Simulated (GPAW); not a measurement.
Set up this calculation in GPAW 26.7.0, as an ASE script.

```yaml
Task: single point
Functional: PBE
Potentials_or_basis: GPAW PAW data sets (gpaw-data 1.2.1)
Cutoff: 600 eV
Basis: pw
k_mesh: 3 × 7 × 6
Occupations: gaussian, width 0.013 eV
Spin: no spin polarisation
Maxiter: 150
```

The structure of GeSe lies in GeSe.xyz:

```xyz
8
Lattice="10.7900000000 0.0000000000 0.0000000000 0.0000000000 3.8200000000 0.0000000000 0.0000000000 0.0000000000 4.3800000000" Properties=species:S:1:pos:R:3 pbc="T T T"
Se     1.5969200000      0.9550000000      2.2031400000
Se     6.9919200000      0.9550000000      4.3668600000
Se     3.7980800000      2.8650000000      0.0131400000
Se     9.1930800000      2.8650000000      2.1768600000
Ge     9.4844100000      0.9550000000      0.4642800000
Ge     4.0894100000      0.9550000000      1.7257200000
Ge     6.7005900000      2.8650000000      2.6542800000
Ge     1.3055900000      2.8650000000      3.9157200000
```

The input as run:

run.py

```python
from ase.dft.bandgap import bandgap
from ase.io import read, write
from ase.units import GPa
from gpaw import GPAW, PW

atoms = read('GeSe.xyz')

calc = GPAW(mode=PW(600),
            xc='PBE',
            kpts={'size': (3, 7, 6), 'gamma': True},
            occupations={'name': 'methfessel-paxton', 'order': 0, 'width': 0.013000000000000001},
            nbands=37,
            convergence={'density': 1e-05, 'energy': 1e-05},
            maxiter=150,
            txt='gpaw.txt')
atoms.calc = calc
energy = atoms.get_potential_energy()
forces = atoms.get_forces()
stress = atoms.get_stress()
calc.write('gs.gpw')
write('result.traj', atoms)
print(f'Energy: {energy:.6f} eV')
print('Forces (eV/A):')
print(forces.round(4))
print('Stress (GPa):', (stress / GPa).round(3))
print('Fermi level:', round(calc.get_fermi_level(), 4), 'eV')
print(f'Gap: {bandgap(calc)[0]:.4f} eV, direct: {bandgap(calc, direct=True)[0]:.4f} eV')
```

Potentials or basis: GPAW PAW data sets (gpaw-data 1.2.1), pw.

Launch:

```sh
$ OMP_NUM_THREADS=1 python run.py
```

It gave:

```yaml
Pressure: 3.1 GPa
Largest_force: 0.266 eV/Å
Band_gap_on_the_k_mesh: 0.63 eV, indirect (least direct gap 0.72 eV)
```

Caveat: an odd mesh through Γ misses points on the zone boundary, where band edges often lie.

Run time: 4.9 min on 1 thread of Arm Neoverse V1, on a shared host, peak memory 0.53 GiB.
